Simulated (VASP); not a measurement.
# ZnSnO₃: molecular dynamics at constant energy

ZnSnO₃, R3c (no. 161), 10 atoms in the cell. PBE, molecular dynamics; PAW potentials Sn, Zn, O (PBE set).

Ensemble: NVE; Starting temperature (K): 1600.

## Input

INCAR:
```
SYSTEM = ZnSnO3
GGA = PE ; PREC = Normal
ENCUT = 400 ; EDIFF = 1E-6
NELMIN = 4 ; NELM = 60
ALGO = Normal ; LREAL = Auto
LASPH = .TRUE. ; ISMEAR = 0
SIGMA = 0.05 ; ISYM = 0
LWAVE = .FALSE. ; LCHARG = .FALSE.
IBRION = 0 ; NSW = 60
POTIM = 1.0 ; TEBEG = 1600
ISIF = 2 ; RANDOM_SEED = 951348 0 0
MDALGO = 2 ; SMASS = -3
KPAR = 2
```

KPOINTS:
```
k-points
0
Monkhorst-Pack
  2 2 2
```

POSCAR:
```
ZnSnO3
1.0
    2.6754450381      1.5446689129      4.7414820938
   -2.6754450381      1.5446689129      4.7414820938
    0.0000000000     -3.0893378259      4.7414820938
Sn Zn O
2 2 6
Direct
    0.5018440000      0.5018440000      0.5018440000
    0.0018440000      0.0018440000      0.0018440000
    0.7840720000      0.7840720000      0.7840720000
    0.2840720000      0.2840720000      0.2840720000
    0.3927690000      0.1071060000      0.7128080000
    0.7128080000      0.3927690000      0.1071060000
    0.1071060000      0.7128080000      0.3927690000
    0.2128080000      0.6071060000      0.8927690000
    0.6071060000      0.8927690000      0.2128080000
    0.8927690000      0.2128080000      0.6071060000
```

Commands:
```
cat potpaw_PBE.64/Sn/POTCAR potpaw_PBE.64/Zn/POTCAR potpaw_PBE.64/O/POTCAR > POTCAR
mpirun -np 2 vasp_std > vasp.out
```

## Result

- Rise of the mean potential energy above the start (meV/atom): 100.6
- Mean temperature (K): 736
- Electronic steps per ionic step after the first: 4.2

Course of the run:

| Time (fs) | Temperature (K) | Potential energy less the first (meV/atom) |
|---|---|---|
| 1 | 1600 | 0.0 |
| 6 | 1432 | 19.6 |
| 10 | 1130 | 54.8 |
| 15 | 755 | 98.5 |
| 19 | 586 | 118.1 |
| 24 | 560 | 121.1 |
| 28 | 603 | 116.0 |
| 33 | 617 | 114.4 |
| 37 | 569 | 120.1 |
| 42 | 484 | 130.0 |
| 46 | 453 | 133.5 |
| 51 | 500 | 128.0 |
| 55 | 590 | 117.6 |
| 60 | 711 | 103.5 |

The mean temperature lies below the starting 1600 K, since the atoms start on their sites and part of their kinetic energy turns into potential energy.

REPORT:
```
MDALGO =   2
               SCALING =       0
                 CNEXP =     9.000   14.000
           RANDOM_SEED =            951348                0                0

   original number of atomic DOF:         27
   number of independent constraints:      0
   number of active DOF:                  27

========================================
         MD step No.       1
========================================

  Atomic velocities initialized by STEP_tb

  >Energies
                    E_tot             E_pot             E_kin               EPS                ES
   e_b>   -0.53219170E+02   -0.55080448E+02    0.18612773E+01    0.00000000E+00    0.00000000E+00

  >Temperature
               T_sim     T_inst
   tmprt>   1600.000   1599.933

  >Thermostat:
           s(n+1) sdot(n+1)      s(n)   sdot(n)        Qs
   s_b>   0.00000   0.00000   0.00000   0.00000  -3.00000

           RANDOM_SEED =            951348               60                0

[... steps left out ...]

========================================
         MD step No.      60
========================================

  >Energies
                    E_tot             E_pot             E_kin               EPS                ES
   e_b>   -0.53218626E+02   -0.54045275E+02    0.82664926E+00    0.00000000E+00    0.00000000E+00

  >Temperature
               T_sim     T_inst
   tmprt>   1600.000    710.578

  >Thermostat:
           s(n+1) sdot(n+1)      s(n)   sdot(n)        Qs
   s_b>   0.00000   0.00000   0.00000   0.00000  -3.00000

           RANDOM_SEED =            951348               60                0
```

OSZICAR:
```
N       E                     dE             d eps       ncg     rms          rms(c)
DAV:   1     0.658397064525E+03    0.65840E+03   -0.27839E+04   320   0.165E+03
DAV:   2     0.197241779860E+02   -0.63867E+03   -0.61830E+03   376   0.445E+02
DAV:   3    -0.616341757452E+02   -0.81358E+02   -0.80398E+02   368   0.169E+02
DAV:   4    -0.643514976488E+02   -0.27173E+01   -0.26993E+01   384   0.331E+01
DAV:   5    -0.644096107998E+02   -0.58113E-01   -0.58080E-01   392   0.468E+00    0.201E+01
DAV:   6    -0.547705650422E+02    0.96390E+01   -0.38190E+01   520   0.812E+01    0.945E+00
DAV:   7    -0.552495530002E+02   -0.47899E+00   -0.74538E+00   336   0.179E+01    0.625E+00
DAV:   8    -0.552564590468E+02   -0.69060E-02   -0.25782E+00   504   0.113E+01    0.270E+00
DAV:   9    -0.550725792255E+02    0.18388E+00   -0.77285E-01   536   0.102E+01    0.377E-01
DAV:  10    -0.550804624402E+02   -0.78832E-02   -0.94741E-02   400   0.213E+00    0.197E-01
DAV:  11    -0.550808099386E+02   -0.34750E-03   -0.26540E-03   432   0.970E-01    0.180E-01
DAV:  12    -0.550804302639E+02    0.37967E-03   -0.21443E-03   456   0.306E-01    0.276E-02
[... left out ...]
     58 T=   666. E= -.53218521E+02 F= -.53992800E+02 E0= -.53992800E+02  EK= 0.77428E+00 SP= 0.00E+00 SK= 0.00E+00
     59 T=   689. E= -.53218587E+02 F= -.54020081E+02 E0= -.54020081E+02  EK= 0.80149E+00 SP= 0.00E+00 SK= 0.00E+00
[... last step whole ...]
       N       E                     dE             d eps       ncg     rms          rms(c)
DAV:   1    -0.540452498562E+02   -0.25168E-01   -0.74407E-03   560   0.232E+00    0.759E-03
DAV:   2    -0.540452761992E+02   -0.26343E-04   -0.35200E-04   320   0.134E-01    0.849E-03
DAV:   3    -0.540452756353E+02    0.56381E-06   -0.25360E-06   288   0.187E-02    0.659E-03
DAV:   4    -0.540452752240E+02    0.41132E-06   -0.90056E-07   208   0.102E-02
     60 T=   711. E= -.53218626E+02 F= -.54045275E+02 E0= -.54045275E+02  EK= 0.82665E+00 SP= 0.00E+00 SK= 0.00E+00
```

Limits: 60 fs of 10 atoms are too short for converged averages; the cell is only 4.4 Å across, so each atom moves in step with near copies of itself.

VASP 6.6.1 took 376 s on 2 cores (Intel Xeon Platinum 8259CL @ 2.50GHz (Skylake/Cascade Lake)), a shared host.
